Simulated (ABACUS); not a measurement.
# Ir (Fm-3m) in ABACUS: single point with rPW86PBE

Aim: the single point of Ir with rPW86PBE.

Program: ABACUS 3.10.1. These are calculated values, not measurements. Logs are shortened: lines on timing, memory, paths and dates and some standing lists are left out, and cuts for length are marked.

### 1 The crystal as given

Symmetry: Fm-3m, No. 225, cubic system. The conventional cell has a = 3.831 Å, b = 3.831 Å, c = 3.831 Å, α = 90.00°, β = 90.00°, γ = 90.00°. Around Ir (site symmetry m-3m) lie 12 Ir at 2.71 Å.

### 2 Single point, rPW86PBE

File run_abacus.py:

```python
"""ABACUS run from a structure file: ASE reads it, the script writes STRU, KPT and INPUT."""
import re
import subprocess
import spglib
from ase import Atoms
from ase.io import read
from ase.units import Bohr

atoms = read("Ir.cif")
cell, frac, numbers = spglib.standardize_cell((atoms.cell[:], atoms.get_scaled_positions(), atoms.numbers), to_primitive=True, symprec=1e-4)
atoms = Atoms(numbers=numbers, cell=cell, scaled_positions=frac, pbc=True)  # the primitive cell
atoms = atoms[(-atoms.numbers).argsort(kind="stable")]  # ABACUS lists atoms element by element
pseudo = {'Ir': 'Ir.upf'}
orbital = {}
magmoms = None
kmesh = [10, 10, 10]
params = {
    'suffix': 'Ir',
    'calculation': 'scf',
    'basis_type': 'pw',
    'pseudo_dir': './',
    'symmetry': 1,
    'dft_functional': 'GGA_X_RPW86+GGA_C_PBE',
    'ecutwfc': 68,
    'pseudo_rcut': 10,
    'nspin': 1,
    'nbands': 19,
    'ks_solver': 'dav',
    'smearing_method': 'fd',
    'smearing_sigma': 0.00367493,
    'scf_thr': 1e-08,
    'scf_nmax': 100,
    'mixing_type': 'broyden',
    'mixing_beta': 0.7,
    'cal_force': 1,
    'cal_stress': 1,
    'out_chg': 1,
    'kpar': 4,
}

symbols = atoms.get_chemical_symbols()
elements = list(dict.fromkeys(symbols))
lines = ["ATOMIC_SPECIES"] + [f"{e} {atoms.get_masses()[symbols.index(e)]:.4f} {pseudo[e]}" for e in elements]
if orbital:
    lines += ["", "NUMERICAL_ORBITAL"] + [orbital[e] for e in elements]
lines += ["", "LATTICE_CONSTANT", f"{1 / Bohr:.10f}", "", "LATTICE_VECTORS"]
lines += [" ".join(f"{x:.10f}" for x in v) for v in atoms.cell]
lines += ["", "ATOMIC_POSITIONS", "Direct"]
for e in elements:
    lines += ["", e, "0.0", str(symbols.count(e))]
    for i, p in enumerate(atoms.get_scaled_positions(wrap=False)):
        if symbols[i] == e:
            mag = "" if magmoms is None else " mag " + " ".join(str(x) for x in (magmoms[i] if isinstance(magmoms[i], list) else [magmoms[i]]))
            lines.append(" ".join(f"{x:.10f}" for x in p) + " 1 1 1" + mag)
open("STRU", "w").write("\n".join(lines) + "\n")
open("KPT", "w").write("K_POINTS\n0\nGamma\n%d %d %d 0 0 0\n" % tuple(kmesh))
open("INPUT", "w").write("INPUT_PARAMETERS\n" + "".join(f"{k:<20s}{v}\n" for k, v in params.items()))

done = subprocess.run(['mpirun', '-np', '4', 'abacus'])
if done.returncode:
    raise SystemExit(done.returncode)
log = open("OUT.Ir/running_scf.log").read()
print("final energy (eV):", re.findall(r"FINAL_ETOT_IS (\S+)", log))
```

File Ir.cif:

```cif
data_Ir
_cell_length_a 3.83120000
_cell_length_b 3.83120000
_cell_length_c 3.83120000
_cell_angle_alpha 90.00000000
_cell_angle_beta 90.00000000
_cell_angle_gamma 90.00000000
_space_group_name_H-M_alt 'Fm-3m'
_space_group_name_Hall '-F 4 2 3'
_space_group_IT_number 225
loop_
_space_group_symop_operation_xyz
'x,y,z'
'-x,-y,-z'
'-y,x,z'
'y,-x,-z'
'-x,-y,z'
'x,y,-z'
'y,-x,z'
'-y,x,-z'
'x,-y,-z'
'-x,y,z'
'-y,-x,-z'
'y,x,z'
'-x,y,-z'
'x,-y,z'
'y,x,-z'
'-y,-x,z'
'z,x,y'
'-z,-x,-y'
'z,-y,x'
'-z,y,-x'
'z,-x,-y'
'-z,x,y'
'z,y,-x'
'-z,-y,x'
'-z,x,-y'
'z,-x,y'
'-z,-y,-x'
'z,y,x'
'-z,-x,y'
'z,x,-y'
'-z,y,x'
'z,-y,-x'
'y,z,x'
'-y,-z,-x'
'x,z,-y'
'-x,-z,y'
'-y,z,-x'
'y,-z,x'
'-x,z,y'
'x,-z,-y'
'-y,-z,x'
'y,z,-x'
'-x,-z,-y'
'x,z,y'
'y,-z,-x'
'-y,z,x'
'x,-z,y'
'-x,z,-y'
'x,y+1/2,z+1/2'
'-x,-y+1/2,-z+1/2'
'-y,x+1/2,z+1/2'
[... 62 lines left out ...]
'-z+1/2,-x,-y+1/2'
'z+1/2,-y,x+1/2'
'-z+1/2,y,-x+1/2'
'z+1/2,-x,-y+1/2'
'-z+1/2,x,y+1/2'
'z+1/2,y,-x+1/2'
'-z+1/2,-y,x+1/2'
'-z+1/2,x,-y+1/2'
'z+1/2,-x,y+1/2'
'-z+1/2,-y,-x+1/2'
'z+1/2,y,x+1/2'
'-z+1/2,-x,y+1/2'
'z+1/2,x,-y+1/2'
'-z+1/2,y,x+1/2'
'z+1/2,-y,-x+1/2'
'y+1/2,z,x+1/2'
'-y+1/2,-z,-x+1/2'
'x+1/2,z,-y+1/2'
'-x+1/2,-z,y+1/2'
'-y+1/2,z,-x+1/2'
'y+1/2,-z,x+1/2'
'-x+1/2,z,y+1/2'
'x+1/2,-z,-y+1/2'
'-y+1/2,-z,x+1/2'
'y+1/2,z,-x+1/2'
'-x+1/2,-z,-y+1/2'
'x+1/2,z,y+1/2'
'y+1/2,-z,-x+1/2'
'-y+1/2,z,x+1/2'
'x+1/2,-z,y+1/2'
'-x+1/2,z,-y+1/2'
'x+1/2,y+1/2,z'
'-x+1/2,-y+1/2,-z'
'-y+1/2,x+1/2,z'
'y+1/2,-x+1/2,-z'
'-x+1/2,-y+1/2,z'
'x+1/2,y+1/2,-z'
'y+1/2,-x+1/2,z'
'-y+1/2,x+1/2,-z'
'x+1/2,-y+1/2,-z'
'-x+1/2,y+1/2,z'
'-y+1/2,-x+1/2,-z'
'y+1/2,x+1/2,z'
'-x+1/2,y+1/2,-z'
'x+1/2,-y+1/2,z'
'y+1/2,x+1/2,-z'
'-y+1/2,-x+1/2,z'
'z+1/2,x+1/2,y'
'-z+1/2,-x+1/2,-y'
'z+1/2,-y+1/2,x'
'-z+1/2,y+1/2,-x'
'z+1/2,-x+1/2,-y'
'-z+1/2,x+1/2,y'
'z+1/2,y+1/2,-x'
'-z+1/2,-y+1/2,x'
'-z+1/2,x+1/2,-y'
'z+1/2,-x+1/2,y'
'-z+1/2,-y+1/2,-x'
'z+1/2,y+1/2,x'
'-z+1/2,-x+1/2,y'
'z+1/2,x+1/2,-y'
'-z+1/2,y+1/2,x'
'z+1/2,-y+1/2,-x'
'y+1/2,z+1/2,x'
'-y+1/2,-z+1/2,-x'
'x+1/2,z+1/2,-y'
'-x+1/2,-z+1/2,y'
'-y+1/2,z+1/2,-x'
'y+1/2,-z+1/2,x'
'-x+1/2,z+1/2,y'
'x+1/2,-z+1/2,-y'
'-y+1/2,-z+1/2,x'
'y+1/2,z+1/2,-x'
'-x+1/2,-z+1/2,-y'
'x+1/2,z+1/2,y'
'y+1/2,-z+1/2,-x'
'-y+1/2,z+1/2,x'
'x+1/2,-z+1/2,y'
'-x+1/2,z+1/2,-y'
loop_
_atom_site_label
_atom_site_type_symbol
_atom_site_symmetry_multiplicity
_atom_site_Wyckoff_symbol
_atom_site_fract_x
_atom_site_fract_y
_atom_site_fract_z
_atom_site_occupancy
Ir1 Ir 4 a 0.0000000000 0.0000000000 0.0000000000 1
```

Potentials or basis: unnamed-code NC PBE, plane waves.

Command:

```bash
> OMP_NUM_THREADS=1 python run_abacus.py > log
```

running log:

```text
[... set-up lines left out ...]
 PW ALGORITHM --------------- ION=   1  ELEC=   1--------------------------------
 Notice: Threshold on eigenvalues was too large.
 hsover_error=0.17 > DRHO=0.0136953
 Origin diag ethr = 0.01
 New diag ethr = 8.05604e-05

 Density error is 0.0135187197179
                          Error Threshold = 8.05604324733e-05
----------------------------------------------------------
     Energy           Rydberg                 eV
----------------------------------------------------------
 E_KohnSham     -264.3363414490      -3596.4804321801
 E_Harris       -265.2197341990      -3608.4996071524
 E_Fermi        1.9776508023         26.9073195658
----------------------------------------------------------

 PW ALGORITHM --------------- ION=   1  ELEC=   2--------------------------------

 Density error is 0.00103369756004
                          Error Threshold = 7.95218806936e-05
----------------------------------------------------------
     Energy           Rydberg                 eV
----------------------------------------------------------
 E_KohnSham     -264.3392458839      -3596.5199490444
 E_Harris       -264.1161694398      -3593.4848383146
 E_Fermi        1.9441521003         26.4515463425
----------------------------------------------------------

 PW ALGORITHM --------------- ION=   1  ELEC=   3--------------------------------

 Density error is 8.2085049203e-05
                          Error Threshold = 6.08057388258e-06
----------------------------------------------------------
     Energy           Rydberg                 eV
----------------------------------------------------------
 E_KohnSham     -264.3395134198      -3596.5235890574
 E_Harris       -264.3808705694      -3597.0862819441
 E_Fermi        1.9515566003         26.5522897331
----------------------------------------------------------

 PW ALGORITHM --------------- ION=   1  ELEC=   4--------------------------------

 Density error is 4.21344953454e-07
                          Error Threshold = 4.82853230606e-07
----------------------------------------------------------
     Energy           Rydberg                 eV
----------------------------------------------------------
 E_KohnSham     -264.3395213983      -3596.5236976103
 E_Harris       -264.3406362287      -3596.5388656553
 E_Fermi        1.9500911346         26.5323510495
----------------------------------------------------------

 PW ALGORITHM --------------- ION=   1  ELEC=   5--------------------------------

 Density error is 2.09940292501e-08
                          Error Threshold = 2.4784997262e-09
----------------------------------------------------------
     Energy           Rydberg                 eV
----------------------------------------------------------
 E_KohnSham     -264.3395215974      -3596.5237003188
 E_Harris       -264.3388829024      -3596.5150104268
 E_Fermi        1.9500532180         26.5318351685
----------------------------------------------------------

 PW ALGORITHM --------------- ION=   1  ELEC=   6--------------------------------

 Density error is 4.57648424101e-10
                          Error Threshold = 1.23494289706e-10
----------------------------------------------------------
     Energy           Rydberg                 eV
----------------------------------------------------------
 E_KohnSham     -264.3395216023      -3596.5237003853
 E_KS(sigma->0) -264.3392086281      -3596.5194421529
 E_Harris       -264.3394790338      -3596.5231212109
 E_band         -5.3091967777        -72.2353279793
 E_one_elec     -31.4264614225       -427.5789433227
 E_Hartree      28.9668764394        394.1145728377
 E_xc           -78.8627343437       -1072.9825469345
 E_Ewald        -183.0165763271      -2490.0682665009
 E_entropy(-TS) -0.0006259484        -0.0085164648
 E_descf        0.0000000000         0.0000000000
 E_exx          0.0000000000         0.0000000000
 E_Fermi        1.9500677010         26.5320322194
----------------------------------------------------------

 charge density convergence is achieved
 final etot is -3596.5237004 eV
 EFERMI = 26.532032219 eV

 STATE ENERGY(eV) AND OCCUPATIONS    NSPIN == 1
 1/12 kpoint (Cartesian) = 0.0000 0.0000 0.0000 (893 pws)
       1       -66.5469     0.00200000
       2       -22.9059     0.00200000
       3       -22.9059     0.00200000
       4       -22.9059     0.00200000
       5        15.2990     0.00200000
       6        22.5512     0.00200000
[... 11 lines left out ...]
      18        60.4743        0.00000
      19        63.6851        0.00000

 2/12 kpoint (Cartesian) = 0.026101 0.026101 0.026101 (914 pws)
       1       -66.5404      0.0160000
       2       -22.9861      0.0160000
       3       -22.9169      0.0160000
       4       -22.9169      0.0160000
       5        15.7417      0.0160000
       6        22.3252      0.0160000
[... 11 lines left out ...]
      18        58.2109        0.00000
      19        64.0240        0.00000

 3/12 kpoint (Cartesian) = 0.052203 0.052203 0.052203 (914 pws)
       1       -66.5235      0.0160000
       2       -23.1927      0.0160000
       3       -22.9455      0.0160000
       4       -22.9455      0.0160000
       5        16.8880      0.0160000
       6        21.9790      0.0160000
[... 11 lines left out ...]
      18        58.6517        0.00000
      19        64.2958        0.00000

 4/12 kpoint (Cartesian) = 0.078304 0.078304 0.078304 (905 pws)
       1       -66.5025      0.0160000
       2       -23.4422      0.0160000
       3       -22.9807      0.0160000
       4       -22.9807      0.0160000
       5        17.9960      0.0160000
       6        22.4488      0.0160000
[... 11 lines left out ...]
      18        63.8321        0.00000
      19        64.2764        0.00000

 5/12 kpoint (Cartesian) = 0.10441 0.10441 0.10441 (899 pws)
       1       -66.4855      0.0160000
       2       -23.6395      0.0160000
       3       -23.0089      0.0160000
       4       -23.0089      0.0160000
       5        18.3065      0.0160000
       6        22.5600      0.0160000
[... 11 lines left out ...]
      18        63.7167        0.00000
      19        63.7167        0.00000

 6/12 kpoint (Cartesian) = 0.13051 0.13051 0.13051 (886 pws)
       1       -66.4790     0.00800000
       2       -23.7138     0.00800000
       3       -23.0197     0.00800000
       4       -23.0197     0.00800000
       5        18.3022     0.00800000
       6        22.4296     0.00800000
[... 11 lines left out ...]
      18        62.1027        0.00000
      19        63.0629        0.00000

[... levels at 6 further k points ...]

------------------------------------------------------------------------------------------
 TOTAL-FORCE (eV/Angstrom)
------------------------------------------------------------------------------------------
                       Ir1         0.0000000000         0.0000000000         0.0000000000
------------------------------------------------------------------------------------------

----------------------------------------------------------------
 TOTAL-STRESS (KBAR)
----------------------------------------------------------------
       295.1751819695        -0.0000000000        -0.0000000000
        -0.0000000000       295.1751819695         0.0000000000
        -0.0000000000         0.0000000000       295.1751819695
----------------------------------------------------------------
 TOTAL-PRESSURE: 295.175182 KBAR

 --------------------------------------------
 !FINAL_ETOT_IS -3596.5237003852626003 eV
 --------------------------------------------
```

It took 5 s on 4 MPI ranks of Intel Xeon 6975P-C (Granite Rapids), shared host; peak memory 0.32 GiB.

Results:

```
Free energy            : -3596.5237 eV
Pressure               : 29.5 GPa
Band gap on the k mesh : none (metal or under the smearing width)
```

Caveat: the pressure on the cell as given is tens of GPa; the potentials were made for another functional, which shifts forces and pressure.
